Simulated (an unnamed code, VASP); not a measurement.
This is a calculation of Al for the unnamed code.

The input input.yaml:

```yaml
crystal:
  lattice:
    - [-1.59121869, 1.59121869, 1.59121869]
    - [1.59121869, -1.59121869, 1.59121869]
    - [1.59121869, 1.59121869, -1.59121869]
  atoms:
    - { symbol: Al, position: [0.0, 0.0, 0.0] }
hamiltonian:
  xc: blyp
  pseudopotentials:
    kind: nc
    accuracy: standard
    paw: { Al: Al_ONCV_PBE-1.2.nc.paw }
kpoints:
  mp_grid: { grid: [12, 12, 12] }
scf:
  occupations: { method: gaussian, width: 0.1 }
output:
  forces: true
  stress: true
  eigenvalues: true
```

Potentials or basis: SG15 NC.

The run is started by

```sh
$ dft run input.yaml --threads 1 --pin off --max-ram 2560MiB --backend cpu --events-out ev --progress --plain --runs-dir out
```

Set up the same calculation for VASP 6.6.1. Potentials there: VASP PAW PBE potentials, release 64 (Al).

As run (the cutoff follows the program's own potentials):

File INCAR:

```
SYSTEM = Al
PREC = Accurate ; ENCUT = 520
EDIFF = 1E-7 ; ISMEAR = 0
SIGMA = 0.1 ; LREAL = .False.
LASPH = .True. ; NELM = 80
ALGO = Fast ; ISIF = 2
LWAVE = .False. ; LCHARG = .False.
GGA = B5 ; ALDAX = 1.0
AGGAX = 1.0 ; AGGAC = 1.0
ALDAC = 0.0 ; NBANDS = 8
```

The input KPOINTS:

```
Automatic mesh
0
Gamma
  12 12 12
  0 0 0
```

Contents of POSCAR:

```
Al
1.0
   -1.5912186900      1.5912186900      1.5912186900
    1.5912186900     -1.5912186900      1.5912186900
    1.5912186900      1.5912186900     -1.5912186900
Al
1
Direct
    0.0000000000      0.0000000000      0.0000000000
```

Potentials or basis: VASP PAW PBE potentials, release 64 (Al).

The run is started by

```sh
$ cat potpaw_PBE.64/Al/POTCAR > POTCAR
$ mpirun -np 1 vasp_std > vasp.out
```

Both were run:

|  | VASP | unnamed code | unnamed code less VASP |
| --- | --- | --- | --- |
| gap on the k mesh at the Fermi level (eV) | none | none | - |
| pressure (GPa) | 7.8 | 7.0 | -0.75 |

A gap of «none» marks a metal or a gap that the smearing closes. The two sets of potentials don't hold the same shells in valence.

Caveats: the PAW data sets were made with another functional, which shifts forces and pressure a little (VASP); the potentials were made for another functional, which shifts forces and pressure (unnamed code); the pressure holds a Pulay correction of +1.4 GPa for the finite cutoff (unnamed code).

Cost of the runs:

- unnamed code: 3 s of wall time on 1 thread of an AMD EPYC 7R43 (Zen 3), started by `dft run input.yaml --threads 1 --pin off --max-ram 2560MiB --backend cpu --events-out ev --progress --plain --runs-dir out`.

Each time is that of a single run on a host shared with other jobs, which can slow it. A run may also have computed things that aren't shown. The unnamed code was a development build.
